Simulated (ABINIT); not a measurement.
Write the native input for ABINIT 10.8.3 (patched build) that does the following.

```yaml
Task: equation of state
Functional: RPBE
Potentials_or_basis: JTH PAW PBE v2.0
Cutoff: 544 eV
k_mesh: 8 × 8 × 8
Occupations: fermi-dirac, width 0.05 eV
Spin: no spin polarisation
Fine-grid_cutoff: 1088.46 eV
Exchange_and_correlation_inside_the_PAW_spheres: full angular mesh (pawxcdev 0, this build's default; the released program takes 1)
```

InP:

```
In P
1.0
     0.00000    2.93050    2.93050
     2.93050    0.00000    2.93050
     2.93050    2.93050    0.00000
In P
1 1
Cartesian
  0.0000 0.0000 0.0000
  4.3957 4.3957 4.3957
```

One way to write it, as run:

run.abi

```
# Datasets: one volume each
ndtset 7
getwfk -1
scalecart1 3*0.9795861087
scalecart2 3*0.9864848297
scalecart3 3*0.9932883884
scalecart4 3*1.0000000000
scalecart5 3*1.0066227096
scalecart6 3*1.0131594038
scalecart7 3*1.0196128224

# Pseudopotentials
pp_dirpath "./"
pseudos "In.GGA_PBE-JTH.xml, P.GGA_PBE-JTH.xml"

# Structure
acell 4.1443528445 4.1443528445 4.1443528445 Angstrom
rprim
     0.0000000000     0.7071067812     0.7071067812
     0.7071067812     0.0000000000     0.7071067812
     0.7071067812     0.7071067812     0.0000000000
ntypat 2
znucl 49 15
natom 2
typat 1 2
xred
     0.0000000000     0.0000000000     0.0000000000
     0.7500000000     0.7500000000     0.7500000000

# Plane-wave basis
ecut 20.0
pawecutdg 40.0

# k points
kptopt 1
ngkpt 8 8 8
nshiftk 1
shiftk 0.0 0.0 0.0

# Exchange and correlation
ixc 15

# Bands and occupations
nband 13
occopt 3
tsmear 0.05 eV

# SCF cycle
nstep 100
tolvrs 1.0e-9

# Output
iomode 3
prtwf 1
prtden 0
prteig 0
prtebands 0
enunit 1
```

Potentials or basis: JTH PAW PBE v2.0.

The run is started by

```sh
$ abinit run.abi > log 2>&1
```

It gave:

```
Equilibrium volume : 27.25 Å³/atom (rough: see the caveat)
Bulk modulus       : 54 GPa (rough)
```

Caveat: the cutoff is too short for stress, so the log's stress isn't used; pressures at fixed basis lie under the slope of the energies; the minimum lies near or beyond the end of the volumes run; the PAW data sets were made with another functional, which shifts forces and pressure a little.

It took 93 s on 1 thread of Arm Neoverse V2 (shared host), peak memory 0.15 GiB.
